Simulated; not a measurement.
Runs of the program on LaAs. Symmetry: P4/mmm, No. 123, tetragonal system. Conventional cell: a = 3.901 Å, b = 3.901 Å, c = 3.389 Å, α = 90.00°, β = 90.00°, γ = 90.00°. La (site symmetry 4/mmm) is surrounded by 8 As at 3.24 Å and 2 La at 3.39 Å. As (site symmetry 4/mmm) has 8 La at 3.24 Å and 2 As at 3.39 Å as nearest neighbours. The cell comes from a database or a generator and needn't be the stable form of this composition.

```tsv
task	level	potentials or basis	spin	U	k mesh	cutoff (eV)	smearing	basis error allowed	gap on the mesh (eV)	pressure (GPa)
single point	LDA	all-electron LAPW, scalar-relativistic	off	-	7 × 7 × 8	151	gaussian 0.02 eV	0.001 eV/atom	none	-5.0
single point	PBE	all-electron LAPW, scalar-relativistic	off	-	5 × 5 × 6	140	fermi-dirac 0.06 eV	0.002 eV/atom	none	(a)
single point	RPBE	all-electron LAPW, scalar-relativistic	off	-	7 × 7 × 8	153	gaussian 0.02 eV	0.001 eV/atom	none	1.8
single point	PBE	all-electron LAPW, scalar-relativistic	off	-	7 × 7 × 8	152	gaussian 0.02 eV	0.001 eV/atom	none	0.0
band structure	PBEsol+U	all-electron LAPW, relativistic spinors	SOC, no magnetisation	La f U = 6 eV	5 × 5 × 6	153	fermi-dirac 0.05 eV	0.001 eV/atom	-	(b)
```

Alike in all rows: cell as given.

**Question.** Estimate the missing entries.

**Answer.** (a) 0.1; (b) -1.1.

Caveats: the k mesh is thin for a metal, which can move the energy by tens of meV per atom (some runs); U is the effective U less J, on atomic orbitals that reach past the spheres (some runs); U without spin polarisation on a metal has little footing (some runs); the U is typed as a test and isn't derived for this compound (some runs).

A k mesh can miss the band edges, and rows without SOC leave out spin-orbit coupling on As, La.

A gap of «none» marks a metal or a gap under the smearing width.

The runs don't all hold the same shells in valence.

Wall-clock times with 2 atoms in the input: PBE single point (2 runs), 1.8 to 3.4 s each; LDA single point, 3.3 s; RPBE single point, 3.4 s; PBEsol+U band structure with spin-orbit coupling, 22 s. They ran on 2 threads of Intel Xeon 6975P-C (Granite Rapids). Launch command: `dft run input.yaml --threads 2 --pin off --max-ram 6144MiB --backend cpu --events-out ev --progress --plain --runs-dir out`. This isn't a like-for-like benchmark. The hosts were shared, so the times are rough. The program was a development build.
